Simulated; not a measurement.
KMnP: energy against total moment

These are results of DFT PBE, scalar-relativistic, plane waves, PAW, not measurements.

```
K Mn P
1.0
     4.27500    0.00000    0.00000
     0.00000    4.27500    0.00000
     0.00000    0.00000    7.66800
K Mn P
2 2 2
Direct
  0.50000 0.00000 0.64400
  0.00000 0.50000 0.35600
  0.00000 0.00000 0.00000
  0.50000 0.50000 0.00000
  0.50000 0.00000 0.18800
  0.00000 0.50000 0.81200
```

```
plane-wave cutoff : 420 eV
Γ-centred k-mesh  : 8×8×6
occupation rule   : Gaussian smearing, 0.1 eV
```

The total moment of the cell is held at each value, at fixed atoms.

Site moments are spin moments in atom-centred spheres that scale with the neighbour distance.

| held moment (μB/cell) | E above lowest (meV/atom) | P (GPa) | site moments (μB) |
| --- | --- | --- | --- |
| 0.00 | 305.0 | -11.9 | none over 0.05 |
| 1.25 | 265.4 | -11.3 | Mn +0.83 (×2), P -0.12 (×2) |
| 2.50 | 201.0 | -10.9 | Mn +1.49 (×2), P -0.16 (×2) |
| 3.75 | 153.0 | -9.7 | Mn +2.01 (×2), P -0.16 (×2) |
| 5.00 | 113.3 | -8.0 | Mn +2.54 (×2), P -0.15 (×2) |
| 6.25 | 60.3 | -6.0 | Mn +3.06 (×2), P -0.13 (×2) |
| 7.50 | 13.1 | -3.9 | Mn +3.48 (×2), P -0.08 (×2) |
| 8.75 | 0.0 | -1.6 | Mn +3.83 (×2) |
| 10.00 | 47.3 | 1.2 | K +0.05 (×2), Mn +4.14 (×2), P +0.13 (×2) |

Cost: 9 runs of about 7.5 core-minutes in all, on Arm Neoverse V2 (shared hosts).